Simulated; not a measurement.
**CrAgS₂: relax at fixed volume, BLYP, ferromagnetic start (computed with an electronic-structure code, plane waves, PAW)**

Space group R3m:H (No. 160). a = 3.621 Å, b = 3.621 Å, c = 20.903 Å, α = 90.00°, β = 90.00°, γ = 120.00°
```tsv
atom	site	symmetry	x	y	z
Cr	3a	3m	0.6667	0.3333	0.3329
Ag	3a	3m	0.6667	0.3333	0.1785
S	3a	3m	0.6667	0.3333	0.0600
S	3a	3m	0.0000	0.0000	0.2672
```

Command:

```bash
dft run input.yaml --threads 4 --pin off --max-ram 8192MiB --backend cpu --events-out ev --progress --plain --runs-dir out
```

input.yaml:

```yaml
crystal:
  lattice:
    - [1.8104050515, 1.0452378438, 6.9676350772]
    - [-1.8104050515, 1.0452378438, 6.9676350772]
    - [0.0, -2.0904756878, 6.9676350772]
  atoms:
    - { symbol: Cr, position: [0.0004322541, 0.0004322541, 0.0004322541], spin: 2.95 }
    - { symbol: Ag, position: [0.154800428, 0.154800428, 0.154800428] }
    - { symbol: S, position: [0.2733263295, 0.2733263295, 0.2733263295] }
    - { symbol: S, position: [0.7328409884, 0.7328409884, 0.7328409884] }
basis:
  ecutwfc: 420
  ecutrho_ratio: 4
kpoints:
  mp_grid: { grid: [8, 8, 8] }
hamiltonian:
  xc: blyp
scf:
  occupations: { method: gaussian, width: 0.05 }
output:
  forces: true
  stress: true
  eigenvalues: true
  populations: true
magnetization:
  spin_polarized: true
relax:
  f_tol: 0.04
  max_steps: 40
  cell: { stress_tol: 0.4, fix: [volume] }
```

Output (shortened):

```
Engine: dft, aarch64-unknown-linux-gnu
Crystal: 4 atoms, lattice volume = 79.109 Å³
Basis set: ecut = 420 eV, 1517 PW (Γ), FFT grids on a1−a3, a2−a3, a3, exchange–correlation on 50×50×100 points (8 copies of the dense FFT grid, shifted against one another)
Symmetry: 6 space group operations
Space group: R3m (ITA 160), of the structure as read, at distance tolerance 4.3e-5 Å
Magnetic group: BNS 160.65 (UNI 1295), of the structure as read, at distance tolerance 4.3e-5 Å
k-points: 65 of 512 (time reversal used)
Starting moments: Σ|m| = 2.95 μB on 1 of 4 sites
Initial wavefunctions: pseudopotential atomic-orbital guess
Functional: x = b88, c = lyp
[…]
E sigma→0 (E₀):  -12805.695450 eV
Fermi energy:    9.539810 eV
--- Forces (eV/Å), atoms counted from 1 ---
  atom   1  Cr     0.00000000    -0.00000000     0.00613667
  atom   2  Ag    -0.00000000    -0.00000000     0.00324942
  atom   3  S      0.00000000     0.00000000    -0.00354621
  atom   4  S      0.00000000     0.00000000    -0.00584653
--- Stress (GPa, compression-positive) ---
       -0.047878       0.000000      -0.000000
        0.000000      -0.047878      -0.000000
        0.000000      -0.000000      -0.030324
  P = ⅓ Tr σ = -0.0420 GPa (-0.420 kbar)
--- Relaxed structure (3 steps of the walk, 3 accepted, 1 SCFs on fresh bases) ---
  F+E_penalty+E_count = -12805.69545000 eV   max|allowed force component| = 6.138e-3 eV/Å   (the final SCF, on the basis selected at the relaxed cell)
  cell:  # Å, volume = 79.1093 Å³
    - [1.8155009154004618, 1.048179942187322, 6.928575565758688]
    - [-1.8155009154004618, 1.048179942187322, 6.928575565758688]
    - [1.8818243624954158e-18, -2.096359884474083, 6.928575565743645]
  atoms:
    - { symbol: Cr, position: [0.00039726333955907624, 0.00039726333955907624, 0.0003972633395590762] }
    - { symbol: Ag, position: [0.15487546469658112, 0.15487546469658112, 0.15487546469658112] }
    - { symbol: S, position: [0.2740054931551311, 0.2740054931551311, 0.2740054931551311] }
    - { symbol: S, position: [0.7321217788087285, 0.7321217788087285, 0.7321217788087284] }
--- Löwdin populations: 4 sites ---
  site symbol       q [e]    m [muB]
     0     Cr     13.2620     3.0593
     1     Ag     18.4905     0.0260
     2      S      6.4533    -0.0941
     3      S      6.5791    -0.0326
  spilling = 0.004780 (of n_electrons = 45.000000)
```

In short: gap on the mesh 0.89 eV; pressure 0.0 GPa; largest spin moment of an atom 2.73 μB, counted in the atom's sphere (Löwdin populations divide the density otherwise); final cell a = 7.239 Å, b = 7.239 Å, c = 7.239 Å, α = 29.05°, β = 29.05°, γ = 29.05°.

Time: 29 s on 4 threads of Arm Neoverse V2, with other jobs on the host, peak memory 0.55 GiB.

Caveats: only parallel moments were run, and the real order may differ, which changes gaps; the cell typed comes from this study's own search for zero pressure.
